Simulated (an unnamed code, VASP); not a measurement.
# KHO in VASP and in the unnamed code

```xyz
12
Lattice="5.6468 0.0000 0.0000 0.0000 3.9683 0.0000 -3.0203 0.0000 7.2478" Properties=species:S:1:pos:R:3 pbc="T T T"
K     2.7541    0.9777    3.1515
K     1.2439    1.0065    6.7754
K    -0.1276    2.9906    4.0962
K     1.3826    2.9618    0.4723
H    -0.4269    1.5377    1.9247
H    -1.9371    0.4465    5.5486
H     3.0534    2.4306    5.3230
H     4.5636    3.5218    1.6991
O     0.3028    0.9085    2.0830
O    -1.2073    1.0756    5.7069
O     2.3237    3.0598    5.1647
O     3.8338    2.8927    1.5409
```

Alike in both runs: task electric field gradients; functional PBE; k mesh 5 × 6 × 3; occupations fermi-dirac, width 0.02 eV; no spin polarisation.

|  | VASP | unnamed code |
| --- | --- | --- |
| version | VASP 6.6.1 | unnamed code |
| potentials or method | VASP PAW PBE potentials, release 64 (K_sv, H, O) | plane-wave PAW, scalar-relativistic |
| plane-wave cutoff (eV) | 520 | 550 |
| valence electrons in the cell | 64 | 64 |

VASP gave:

- gap on the k mesh at the Fermi level (eV): 3.98
- pressure (GPa): 2.4
- largest component of the traceless stress (GPa): 0.37
- rms of the force components (eV/Å): 0.205
- Vzz of the field gradient on the site that differs most (V/Å²): 112.6

**Question.** Which values does the unnamed code return?

**Answer.** gap on the k mesh at the Fermi level (eV): 3.99; pressure (GPa): 2.2; largest component of the traceless stress (GPa): 0.27; rms of the force components (eV/Å): 0.142; Vzz of the field gradient on the site that differs most (V/Å²): 114.3.

Atom by atom the forces differ by 0.063 eV/Å (rms over components). The functional is the same, so the differences come from potentials, cutoffs and numerics.

Caveats: an odd mesh through Γ misses points on the zone boundary, where band edges often lie.

Run times:

|  | VASP | unnamed code |
| --- | --- | --- |
| wall time | not given | 32 s |
| run on | 1 core | 1 thread |
| processor | AMD EPYC 9R45 (Zen 5) | Intel Xeon Platinum 8375C (Ice Lake) |
| launch command | `mpirun -np 1 vasp_std > vasp.out` | `dft run input.yaml --threads 1 --pin off --max-ram 2560MiB --backend cpu --events-out ev --progress --plain --runs-dir out` |

Each time is that of a single run on a shared host, so it is rough. A run may also have computed things that aren't shown. The unnamed code was a development build.
